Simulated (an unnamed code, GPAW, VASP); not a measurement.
**SiC: 3 runs at one level of theory**

```
CELL_PARAMETERS angstrom
0.00000 2.17900 2.17900
2.17900 0.00000 2.17900
2.17900 2.17900 0.00000
ATOMIC_POSITIONS crystal
Si 0.00000 0.00000 0.00000
C 0.75000 0.75000 0.75000
```

Alike in all runs: task single point; functional PBE; k mesh 10 × 10 × 10; occupations gaussian, width 0.014 eV; no spin polarisation; no spin-orbit coupling. Pressure is positive in compression and, in plane waves, holds the error of the finite cutoff.

```csv
program and potentials,plane-wave cutoff (eV),notes,band gap (eV),pressure (GPa)
"VASP, PBE PAW files C, Si, 520 eV",520,-,1.36,3.21
"GPAW, GPAW PAW data sets (gpaw-data 1.2.1)",800,-,1.35,4.51
"unnamed code, all-electron LAPW, scalar-relativistic",-,-,1.36,3.28
```

The band gap spans 1.35 (GPAW, GPAW PAW data sets (gpaw-data 1.2.1)) to 1.36 eV (unnamed code, all-electron LAPW, scalar-relativistic), with all-electron results at 1.36. The pressure spans 3.21 (VASP, PBE PAW files C, Si, 520 eV) to 4.51 GPa (GPAW, GPAW PAW data sets (gpaw-data 1.2.1)), with all-electron results at 3.28. The gap is indirect and read on the mesh alone.

The functional is the same throughout but for its coding, so the spread measures potentials, basis and numerics; runs on potential files found faulty are left out.

The three treatments agree almost completely on the band gap, but less well on the pressure, where GPAW's 4.51 GPa stands apart from the all-electron 3.28 GPa. An incomplete plane-wave basis usually lowers the computed pressure, so this excess probably comes from the data sets or the stress evaluation. The positive sign in all runs means that PBE would expand this cell, which is close to the measured one, in line with the functional's usual slight underbinding of covalent solids.

The gap separates valence states of mainly C 2p character, lowered by carbon's higher electronegativity, from antibonding conduction states with a large silicon share. At about 1.36 eV it falls far below the measured gap of cubic SiC. Since the all-electron result shares this shortfall, the potentials are not to blame: the Kohn–Sham gap of a semilocal functional lacks the derivative discontinuity. The close agreement therefore supports the numerical reliability of the PBE gap, not its use as a quasiparticle or optical gap.

Cost of the runs:

|  | VASP | GPAW | unnamed code |
| --- | --- | --- | --- |
| wall time | - | - | 7.9 s |
| run on | 1 core | 1 thread | 1 thread |
| processor | AMD EPYC 7R13 (Zen 3) | Arm Neoverse V1 | Arm Neoverse V1 |
| launch command | `mpirun -np 1 vasp_std > vasp.out` | `OMP_NUM_THREADS=1 python run.py` | `dft run input.yaml --threads 1 --pin off --max-ram 3072MiB --backend cpu --events-out ev --progress --plain --runs-dir out` |

Each time is that of a single run on a host shared with other jobs, which can slow it. A run may also have computed things that aren't shown. The unnamed code was a development build.
